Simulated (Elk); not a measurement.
## CdSe under changes of volume

One of the cells (28.942 Å³/atom); the others are scaled copies at fixed shape and fractional positions:

```xyz
2
Lattice="0.0000 3.0703 3.0703 3.0703 0.0000 3.0703 3.0703 3.0703 0.0000" Properties=species:S:1:pos:R:3 pbc="T T T"
Cd    0.0000    0.0000    0.0000
Se    1.5351    1.5351    1.5351
```

Measurements of this composition are mostly on another form, of space group No. 186.

| Quantity | Value |
| --- | --- |
| Program | Elk 11.2.3 (patched build) |
| Functional | LDA |
| Potentials or basis | APW+lo converged |
| rgkmax | 10 |
| k mesh | 8 × 8 × 8 |
| Occupations | fermi-dirac, width 0.05 eV |
| Spin | no spin polarisation |

```tsv
volume (Å³/atom)	energy over the lowest point (meV/atom)	gap on the mesh (eV)
27.206	0.00	0.40
27.784	2.78	0.35
28.363	9.48	0.31
28.942	?	?
29.521	32.79	0.23
30.100	48.68	0.19
30.679	66.92	0.16
```

Problem. What does the run at 28.942 Å³/atom give?

Solution. Energy over the lowest point 19.63 meV/atom; gap on the mesh 0.27 eV.

Worked out: A Birch-Murnaghan fit of order 3 (a polynomial in V^(-2/3)) to the other rows has its minimum at 27.12 Å³/atom, just outside them, with B0 = V·E''(V) = 58 GPa and B' = 4.8. It gives 19.61 meV/atom at 28.942 Å³/atom, against the run's 19.63. A straight line through the other rows of the gap, of slope -2 eV per unit of ln V (its deformation potential), gives 0.27 eV, against the run's 0.27.

Energies are extrapolated to zero smearing.

Caveats: some core charge leaks from the spheres.

Spin-orbit coupling on Cd, Se is left out.

Cost: 7 timed runs behind this (LDA equation of state; inputs of 2 atoms) took 2.7 to 3.3 min of wall time each (median 2.9 min), on 2 threads of Arm Neoverse V1. Launch command: `OMP_NUM_THREADS=2 elk`. The hosts were shared with other jobs, which can slow a run.
